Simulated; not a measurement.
# ReSe2 (P-1): settings compared

The runs below take ReSe2 through single point, equation of state, band structure, with BLYP+D3(BJ), BPBE.

All numbers are computed with an electronic-structure code; they aren't measurements. Logs are shortened: lines on timing, memory, paths and dates and some standing lists are left out, and cuts for length are marked.

### Step 1. The structure

The typed cell holds 12 atoms: a = 6.606 Å, b = 6.720 Å, c = 6.727 Å, α = 91.82°, β = 104.93°, γ = 118.93°.

### Step 2. Single point, BLYP+D3(BJ), 19.44 Å³/atom (volume scaled by 0.94)

File input.yaml:

```yaml
crystal:
  lattice:
    - [6.4716356272, 0.0, 0.0]
    - [-3.1841878159, 5.7610147321, 0.0]
    - [-1.6978063079, -1.1775327608, 6.257577724]
  atoms:
    - { symbol: Re, position: [0.2526, 0.6973, 0.5057] }
    - { symbol: Re, position: [0.7474, 0.3027, 0.4943] }
    - { symbol: Re, position: [0.6962, 0.698, 0.5063] }
    - { symbol: Re, position: [0.3038, 0.302, 0.4937] }
    - { symbol: Se, position: [0.0107, 0.8779, 0.2911] }
    - { symbol: Se, position: [0.9893, 0.1221, 0.7089] }
    - { symbol: Se, position: [0.017, 0.638, 0.778] }
    - { symbol: Se, position: [0.983, 0.362, 0.222] }
    - { symbol: Se, position: [0.5125, 0.64, 0.7772] }
    - { symbol: Se, position: [0.4875, 0.36, 0.2228] }
    - { symbol: Se, position: [0.5107, 0.8779, 0.2911] }
    - { symbol: Se, position: [0.4893, 0.1221, 0.7089] }
hamiltonian:
  xc: blyp
  pseudopotentials: { kind: paw }
  dispersion: d3bj
kpoints:
  mp_grid: { grid: [5, 5, 4] }
scf:
  occupations: { method: fermi_dirac, width: 0.05 }
output:
  forces: true
  stress: true
  eigenvalues: true
```

Potentials or basis: built-in PAW.

Command:

```bash
> dft run input.yaml --threads 2 --pin off --max-ram 5120MiB --backend cpu --events-out ev --progress --plain --runs-dir out
```

Standard output:

```text
Warning: RAYON_NUM_THREADS=2 ignored (pool sized by the plan → 2); use --threads N
Engine: dft, aarch64-unknown-linux-gnu
Pseudopotentials: kind: paw
Pseudopotential: Re, paw, valence charge 15, recommended cutoff 420 eV (normal), Re.paw
Pseudopotential: Se, paw, valence charge 16, recommended cutoff 420 eV (normal), Se.paw
Functional definition: BLYP
  parameter beta = 0.0042
  parameter a = 0.04918
  parameter b = 0.132
  parameter c = 0.2533
  parameter d = 0.349
  exchange = b88_x(beta = beta)
  correlation = lyp_c(a = a, b = b, c = c, d = d)
Crystal: 12 atoms, lattice volume = 233.302 Å³
Basis set: ecut = 420 eV, 4543 PW (Γ), exchange–correlation on 90×90×90 points (8 copies of the dense FFT grid, shifted against one another)
Bands: 113, of which v1, the nominal top of the filled ones, is band 94 counted from 1 (93 counted from 0)
Symmetry: 2 space group operations
Space group: P-1 (ITA 2), of the structure as read, at distance tolerance 6.2e-5 Å
k-points: 51 of 100
Non-local potential: Re, projectors of the file, l = 0: 3, l = 1: 2, l = 2: 2, l = 3: 1
Non-local potential: Se, projectors of the file, l = 0: 2, l = 1: 2, l = 2: 3, l = 3: 1
PAW form: soft (Blöchl's): semilocal exchange-correlation on the pseudo side does not see the compensation charge
PAW frozen core: Re, regenerated for the run's functional, and the local potential with it (the file was generated under x = pbe(κ = 0.804, μ = 0.2195149727645171), c = pbe(β = 0.06672455060314922))
PAW frozen core: Se, regenerated for the run's functional, and the local potential with it (the file was generated under x = pbe(κ = 0.804, μ = 0.2195149727645171), c = pbe(β = 0.06672455060314922))
PAW one-centre angular grid: Re, 590 points (default); XC on 64 Gauss nodes
PAW one-centre angular grid: Se, 590 points (default); XC on 64 Gauss nodes
Initial density: superposition of atomic densities (neutral atoms: chi_scale 0, normalization atom), corrected by the library's trained network
Initial wavefunctions: pseudopotential atomic-orbital guess
Functional: x = b88, c = lyp
SCF iter   1: F=—  HF=-87424.789477 eV  |F-HF|=—  |Δ(HF+E_count)|=         —  Δρ=1.21e-2  dr2=3.09e-1  ethr=1.77e-3  ⟨swp⟩=6.0  Hψ=19836  notcnv=0  defer=58
preconditioner: auto → Resta (q_TF=auto, 2.632 Å⁻¹)  ε∞=6.1  [insulator: Δε(μ)=0.809 eV  Ē_g=9.397 eV  σ=0.050 eV  W_gap=1.00  n_scr=74 (ndim 8)  ℏωp=21.2 eV  f_vac=0.066  D(μ)=0.00/eV (n_scr^D=0)  ε∞_Penn≈6.1]
SCF iter   2: F=—  HF=-87424.746142 eV  |F-HF|=—  |Δ(HF+E_count)|=   4.33e-2  Δρ=6.38e-3  dr2=7.59e-2  ethr=1.64e-4  ⟨swp⟩=2.0  Hψ=7887  notcnv=0  defer=410
SCF iter   3: F=—  HF=-87424.736966 eV  |F-HF|=—  |Δ(HF+E_count)|=   9.18e-3  Δρ=3.07e-3  dr2=3.33e-2  ethr=4.04e-5  ⟨swp⟩=2.0  Hψ=7442  notcnv=0  defer=206
automatic band count: iteration 3 solves 109 bands in place of 113: the levels show a gap, and the empty bands left out lie too high to hold charge; the band table lists the bands solved (type scf.n_extra_bands for more)
SCF iter   4: F=—  HF=-87424.733126 eV  |F-HF|=—  |Δ(HF+E_count)|=   3.84e-3  Δρ=9.47e-4  dr2=4.01e-3  ethr=1.77e-5  ⟨swp⟩=2.0  Hψ=7555  notcnv=0  defer=206
SCF iter   5: F=—  HF=-87424.732843 eV  |F-HF|=—  |Δ(HF+E_count)|=   2.84e-4  Δρ=4.93e-4  dr2=8.22e-4  ethr=2.13e-6  ⟨swp⟩=2.0  Hψ=6517  notcnv=0  defer=206
SCF iter   6: F=—  HF=-87424.732839 eV  |F-HF|=—  |Δ(HF+E_count)|=   3.48e-6  Δρ=1.59e-4  dr2=7.12e-5  ethr=4.37e-7  ⟨swp⟩=1.7  Hψ=5773  notcnv=0  defer=206
SCF iter   7: F=—  HF=-87424.732789 eV  |F-HF|=—  |Δ(HF+E_count)|=   5.02e-5  Δρ=4.49e-5  dr2=7.21e-6  ethr=3.79e-8  ⟨swp⟩=2.0  Hψ=10077  notcnv=0  defer=206
SCF iter   8: F=—  HF=-87424.732792 eV  |F-HF|=—  |Δ(HF+E_count)|=   2.57e-6  Δρ=1.18e-5  dr2=4.86e-7  ethr=3.83e-9  ⟨swp⟩=2.6  Hψ=8962  notcnv=0  defer=206
SCF iter   9: F=-87424.732792 eV  HF=-87424.732792 eV  |F-HF|=3.99e-9  |Δ(HF+E_count)|=   2.99e-7  Δρ=3.41e-6  dr2=4.07e-8  ethr=5.32e-11  ⟨swp⟩=9.3  Hψ=22225  notcnv=0
SCF 1 converged in 9 iterations: F = -87424.732792 eV  dr2 = 4.07e-8
SCF converged after 9 iterations
Free energy (F): -87424.732792 eV
Harris-Foulkes:  -87424.732792 eV  (|F-HF|=3.99e-9)
Internal energy: -87424.732725 eV  (E = F + TS)
E sigma→0 (E₀):  -87424.732759 eV
Entropy (-TS):   -0.000067 eV (-0.006 meV/atom)
Fermi energy:    14.526611 eV
--- Per-component energies (eV) ---
  E_band       = -3286.240322
  E_kinetic    = 3165.276615
  E_local      = -25218.841709  (includes V_loc(G=0)·N_el)
  E_nonlocal   = -4588.745651
  E_hartree    = 12078.302891
  E_xc         = -2436.999193
  E_vxc        = -1981.727348  (∫ρ·V_xc dr)
  E_paw        = -50146.864834  (= ΣΔE_a)
  E_vpaw       = 1181.185114  (= ΣTr[D̂ρ^β])
  E_aug_tail   = -0.005136  (compensation charges beyond the density's cutoff)
  E_ewald      = -20266.861403
  E_disp       = -12.752260  (pairwise vdW)
  E_core_change = 2.757956  (= ΣΔE_core)
  E_smearing   = -0.000067  (= −TS)
  E_closure    = 0.000000  (closes the sum)
  Σ components = -87424.732792   (vs F -87424.732792, Δ=0.00e0)
--- Forces (eV/Å), atoms counted from 1 ---
  atom   1  Re    -2.06622760    -0.78696296    -1.05809050
  atom   2  Re     2.06622760     0.78696296     1.05809050
  atom   3  Re     2.37133740     1.69403545     0.26096168
  atom   4  Re    -2.37133740    -1.69403545    -0.26096168
  atom   5  Se     0.06435590    -0.58865851    -0.71584075
  atom   6  Se    -0.06435590     0.58865851     0.71584075
  atom   7  Se    -0.26033664     0.86486720     0.71173560
  atom   8  Se     0.26033664    -0.86486720    -0.71173560
  atom   9  Se     0.64262041    -1.04786766     5.14550663
  atom  10  Se    -0.64262041     1.04786766    -5.14550663
  atom  11  Se    -0.39647642     2.02099422    -3.48719443
  atom  12  Se     0.39647642    -2.02099422     3.48719443
  max |Σ_I F_I| component: 0.00e0 eV/Å
--- Stress (GPa, compression-positive) ---
       16.208283      -1.507885       1.670972
       -1.507885      18.307394      -3.190071
        1.670972      -3.190071      18.369336
  P = ⅓ Tr σ = 17.6283 GPa (176.283 kbar)
--- Band table (eV; the first three rows and the last of 51) ---
  k-point 0: bands = ["-66.1681", "-66.1223", "-66.1203", "-66.1170", "-34.2312", "-34.2289", "-34.2278", "-34.2272", "-34.2222", "-34.2219", "-34.1968", "-34.1946", "-34.1915", "-34.1909", "-34.0415", "-34.0412", "-34.0408", "-34.0407", "-34.0193", "-34.0177", "-34.0104", "-34.0101", "-33.9999", "-33.9997", "-33.9509", "-33.9504", "-33.9367", "-33.9363", "-33.8859", "-33.8840", "-33.8766", "-33.8764", "-33.8513", "-33.8512", "-33.4603", "-33.4601", "-33.4580", "-33.4577", "-33.4192", "-33.4188", "-33.4084", "-33.4073", "-33.3954", "-33.3946", "-28.4704", "-28.4133", "-28.3170", "-28.1999", "-28.1550", "-28.1265", "-28.0875", "-28.0659", "-28.0388", "-27.9768", "-27.9303", "-27.8089", "-1.7144", "-0.2192", "0.1016", "0.3233", "0.6015", "0.7914", "1.1626", "1.3142", "6.5820", "6.7241", "6.8249", "6.8731", "8.3257", "8.4202", "8.5515", "8.8641", "8.9380", "9.5791", "9.9608", "9.9718", "10.0800", "10.1554", "10.1875", "10.6840", "10.8583", "11.1372", "11.4382", "11.5995", "11.6366", "12.1903", "12.3098", "12.4739", "12.6958", "12.8363", "13.1132", "13.7464", "13.9032", "13.9420", "15.2829", "15.6478", "15.6580", "15.8951", "16.0786", "16.4004", "16.6738", "16.7381", "17.4236", "17.4620", "17.5632", "17.6306", "17.8279", "18.2657", "18.7159"]
  k-point 1: bands = ["-66.1681", "-66.1223", "-66.1203", "-66.1170", "-34.2312", "-34.2289", "-34.2278", "-34.2272", "-34.2222", "-34.2219", "-34.1967", "-34.1948", "-34.1914", "-34.1910", "-34.0415", "-34.0412", "-34.0409", "-34.0407", "-34.0191", "-34.0179", "-34.0104", "-34.0101", "-33.9999", "-33.9996", "-33.9509", "-33.9504", "-33.9367", "-33.9363", "-33.8859", "-33.8840", "-33.8766", "-33.8764", "-33.8513", "-33.8512", "-33.4603", "-33.4601", "-33.4580", "-33.4577", "-33.4192", "-33.4188", "-33.4084", "-33.4073", "-33.3954", "-33.3946", "-28.4704", "-28.4133", "-28.3170", "-28.2000", "-28.1550", "-28.1265", "-28.0875", "-28.0659", "-28.0388", "-27.9768", "-27.9303", "-27.8089", "-1.6205", "-0.3255", "0.1215", "0.3387", "0.4801", "0.8178", "1.1660", "1.2966", "6.6174", "6.6927", "6.7178", "7.2595", "8.2658", "8.4245", "8.6701", "8.8426", "9.0819", "9.6553", "9.9372", "9.9781", "10.1023", "10.1492", "10.2876", "10.5659", "10.8547", "10.9471", "11.2671", "11.3982", "11.6171", "12.1646", "12.3862", "12.4363", "12.5130", "13.0684", "13.1663", "13.5966", "13.8938", "13.9139", "15.0866", "15.6542", "15.6812", "15.8325", "16.1009", "16.3428", "16.6865", "17.0402", "17.2701", "17.5624", "17.6392", "17.7741", "17.9552", "18.1746", "18.6978"]
  k-point 2: bands = ["-66.1681", "-66.1223", "-66.1203", "-66.1170", "-34.2312", "-34.2289", "-34.2277", "-34.2273", "-34.2221", "-34.2220", "-34.1965", "-34.1950", "-34.1914", "-34.1911", "-34.0415", "-34.0411", "-34.0410", "-34.0407", "-34.0188", "-34.0182", "-34.0104", "-34.0102", "-33.9999", "-33.9996", "-33.9509", "-33.9504", "-33.9367", "-33.9363", "-33.8859", "-33.8840", "-33.8766", "-33.8764", "-33.8513", "-33.8512", "-33.4603", "-33.4601", "-33.4580", "-33.4577", "-33.4192", "-33.4188", "-33.4084", "-33.4073", "-33.3953", "-33.3946", "-28.4704", "-28.4133", "-28.3170", "-28.2000", "-28.1550", "-28.1265", "-28.0875", "-28.0659", "-28.0388", "-27.9768", "-27.9303", "-27.8089", "-1.5028", "-0.4687", "0.1505", "0.3125", "0.4450", "0.8053", "1.1723", "1.2783", "6.5722", "6.6072", "6.7492", "7.8312", "8.3278", "8.3928", "8.6702", "8.7569", "9.2167", "9.6176", "9.8765", "9.8941", "10.1155", "10.1332", "10.4322", "10.5901", "10.5948", "10.9687", "11.0563", "11.3474", "11.5904", "12.1715", "12.2929", "12.4298", "12.5536", "13.1246", "13.3242", "13.3853", "13.8428", "13.9210", "14.9265", "15.6706", "15.6735", "15.7576", "16.0976", "16.2169", "16.6562", "17.2668", "17.3271", "17.5991", "17.7182", "17.7691", "18.0894", "18.1461", "18.2842"]
  k-point 50: bands = ["-66.1673", "-66.1267", "-66.1183", "-66.1154", "-34.2312", "-34.2289", "-34.2278", "-34.2272", "-34.2222", "-34.2219", "-34.1967", "-34.1948", "-34.1914", "-34.1910", "-34.0415", "-34.0412", "-34.0409", "-34.0408", "-34.0191", "-34.0179", "-34.0104", "-34.0101", "-33.9999", "-33.9996", "-33.9510", "-33.9505", "-33.9367", "-33.9363", "-33.8859", "-33.8840", "-33.8766", "-33.8764", "-33.8513", "-33.8512", "-33.4603", "-33.4601", "-33.4580", "-33.4577", "-33.4192", "-33.4188", "-33.4084", "-33.4073", "-33.3954", "-33.3946", "-28.4580", "-28.3999", "-28.2670", "-28.2061", "-28.1757", "-28.1596", "-28.0890", "-28.0764", "-28.0611", "-27.9509", "-27.9371", "-27.8118", "-1.2203", "-0.2449", "-0.0749", "0.2336", "0.3778", "0.6244", "0.9111", "1.2994", "7.2383", "7.3986", "7.4564", "7.7702", "8.0428", "8.2580", "8.5565", "8.9290", "9.0972", "9.3596", "9.6235", "9.6792", "9.8797", "10.1012", "10.3712", "10.6628", "10.6953", "10.8068", "11.1222", "11.2048", "11.6754", "11.8276", "11.9587", "12.3738", "12.4658", "12.7132", "12.8858", "13.1427", "13.7271", "13.8786", "15.0117", "15.4607", "15.6265", "15.8966", "15.9575", "16.2862", "16.3397", "16.4748", "16.6698", "17.0266", "17.4072", "17.7122", "17.9923", "18.2015", "19.6082"]
```

It took 34 s on 2 threads of Arm Neoverse V2, shared host; peak memory 1.2 GiB.

What came out:

- Free energy: -87424.7328 eV
- Pressure: 17.6 GPa
- Largest force: 5.290 eV/Å
- Band gap on the k mesh: 0.77 eV, indirect (least direct gap 0.94 eV)

Caveat: odd divisions of the mesh miss points on the zone boundary, where band edges often lie, so the gap on the mesh can be too wide; spin-orbit coupling is left out, which moves the levels of the heavy elements; the PAW data sets come from PBE, with cores solved anew for the run's functional, which leaves a small shift of forces and pressure; forces of over 1 eV/Å show positions far from the minimum, so gaps and moduli don't describe the material at rest.

(Continued in part 2 of 2.)
